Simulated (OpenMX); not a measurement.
**NdSb under changes of volume**

One of the cells (31.825 Å³/atom); the others are scaled copies at fixed shape and fractional positions:

```
CELL_PARAMETERS angstrom
0.00000 3.16900 3.16900
3.16900 0.00000 3.16900
3.16900 3.16900 0.00000
ATOMIC_POSITIONS crystal
Nd 0.00000 0.00000 0.00000
Sb 0.50000 0.50000 0.50000
```

```yaml
Program: OpenMX 3.8.5
Functional: PBE
Potentials_or_basis: OpenMX 2013 PBE set, Nd8.0-s2p2d1f1, Sb7.0-s3p2d1, fixed grid of 49 × 49 × 49 points
k_mesh: 7 × 7 × 7
Occupations: fermi-dirac, width 0.05 eV
Spin: collinear spin, ferromagnetic start
Starting_moments: "[3.0, 0.0] μB"
```

| volume (Å³/atom) | energy over the lowest point (meV/atom) | moment (μB per cell) |
| --- | --- | --- |
| 29.915 | 93.15 | 3.15 |
| 30.552 | ? | ? |
| 31.188 | 40.85 | 3.18 |
| 31.825 | 23.35 | 3.20 |
| 32.461 | 11.13 | 3.21 |
| 33.098 | 3.46 | 3.23 |
| 33.734 | 0.00 | 3.24 |

Problem. What does the run at 30.552 Å³/atom give?

Solution. Energy over the lowest point 63.82 meV/atom; moment 3.17 μB per cell.

Worked out: A Birch-Murnaghan fit of order 3 (a polynomial in V^(-2/3)) to the other rows has its minimum at 33.98 Å³/atom, just outside them, with B0 = V·E''(V) = 49 GPa and B' = 4.1. It gives 63.85 meV/atom at 30.552 Å³/atom, against the run's 63.82. A straight line through the other rows of the moment, of slope 0.024 μB per Å³/atom, gives 3.17 μB, against the run's 3.17.

Energies are extrapolated to zero smearing.

Caveats: the basis has few d functions beyond the semicore shells, which can make volumes several per cent too large; the magnetic or orbital state may not be the lowest; the basis of atomic orbitals isn't converged, which shifts pressures, moduli and gaps; without U or exact exchange the f levels are misplaced, which can close gaps and shift moments and volumes.

Time and hardware: 7 timed runs behind this (PBE single point; inputs of 2 atoms) took 2 to 2.9 min of wall time each (median 2.4 min), on one thread of Arm Neoverse V2. Launch command: `openmx NdSb.dat -nt 1 > NdSb.std`. The hosts were shared, so the times are rough.
